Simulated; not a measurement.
HfPd:

```
Hf Pd
1.0
     3.30558    0.00000    0.00000
     0.00000    3.30558    0.00000
     0.00000    0.00000    3.30558
Hf Pd
1 1
Direct
  0.00000 0.00000 0.00000
  0.50000 0.50000 0.50000
```

The cell comes from a database or a generator and needn't be the stable form of this composition.

Base run:

```yaml
Program: an electronic-structure code
Functional: LDA
Potentials_or_basis: built-in PAW
Cutoff: "420 eV (not typed: the program's choice for these potentials)"
k_mesh: 8 × 8 × 8
Occupations: fermi-dirac, width 0.05 eV
Spin: no spin polarisation
```

Its results: band gap on the k mesh none (metal or under the smearing width); pressure -7.3 GPa.

Problem. The run is repeated on the same cell with these changes: functional from LDA to PBE. What comes out?

Solution. Band gap on the k mesh none (metal or under the smearing width); pressure 3.9 GPa.

PBE binds less tightly than LDA, so the same cell stands under more pressure.

Caveats: spin-orbit coupling is left out, which moves the levels of the heavy elements; the PAW data sets come from PBE, with cores solved anew for the run's functional, which leaves a small shift of forces and pressure (some runs).

Wall time of the runs with 2 atoms in the input: PBE band structure, 1.4 s; LDA band structure, 2.1 s. They ran on 2 threads of Intel Xeon Platinum 8488C (Sapphire Rapids). This isn't a like-for-like benchmark. The hosts were shared with other jobs. The program was a development build.
